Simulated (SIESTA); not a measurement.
**RbAu under changes of volume**

One of the cells (34.410 Å³/atom); the others are scaled copies at fixed shape and fractional positions:

```
CELL_PARAMETERS angstrom
4.09800 0.00000 0.00000
0.00000 4.09800 0.00000
0.00000 0.00000 4.09800
ATOMIC_POSITIONS crystal
Au 0.00000 0.00000 0.00000
Rb 0.50000 0.50000 0.50000
```

* Program: SIESTA 5.4.2
* Functional: LDA
* Potentials or basis: PseudoDojo 0.4 standard (LDA files)
* Basis: DZP (energy shift 0.003 Ry; two zetas on semicore shells; d shell added on Rb)
* Grid cutoff: 800 Ry
* Energy shift: 0.003 Ry
* k mesh: 7 × 7 × 7
* Occupations: fermi-dirac, width 0.05 eV
* Spin: no spin polarisation

```tsv
volume (Å³/atom)	energy over the lowest point (meV/atom)	pressure (GPa)	gap on the mesh (eV)
32.345	0.00	-3.1	0.90
33.034	13.92	-3.4	0.90
33.722	28.99	-3.6	0.91
34.410	44.86	-3.7	0.91
35.098	61.23	-3.9	0.92
35.786	?	?	?
36.475	95.75	-4.1	0.93
```

Q: What does the run at 35.786 Å³/atom give?

A: Energy over the lowest point 78.33 meV/atom; pressure -4.0 GPa; gap on the mesh 0.92 eV.

Worked out: A Birch-Murnaghan fit of order 3 (a polynomial in V^(-2/3)) to the other rows has no minimum within the range. It gives 78.30 meV/atom at 35.786 Å³/atom, against the run's 78.33, and -dE/dV = -4.0 GPa, against -4.0. A straight line through the other rows of the gap, of slope 0.263 eV per unit of ln V, gives 0.92 eV, against the run's 0.92.

Energies are extrapolated to zero smearing.

Caveats: short orbitals over semicore shells can move pressures by several GPa; spin-orbit coupling is left out, which moves the levels of the heavy elements; an odd mesh through Γ misses points on the zone boundary, where band edges often lie; the basis of atomic orbitals isn't converged, which shifts pressures, moduli and gaps.

Run times: 7 timed runs behind this (LDA single point; inputs of 2 atoms) took 95 s to 1.9 min of wall time each (median 1.8 min), on one thread of Intel Xeon at 2.5 GHz (Skylake/Cascade Lake). Launch command of the longest: `siesta RbAu.fdf > RbAu.out 2>&1`. The hosts were shared, so the times are rough.
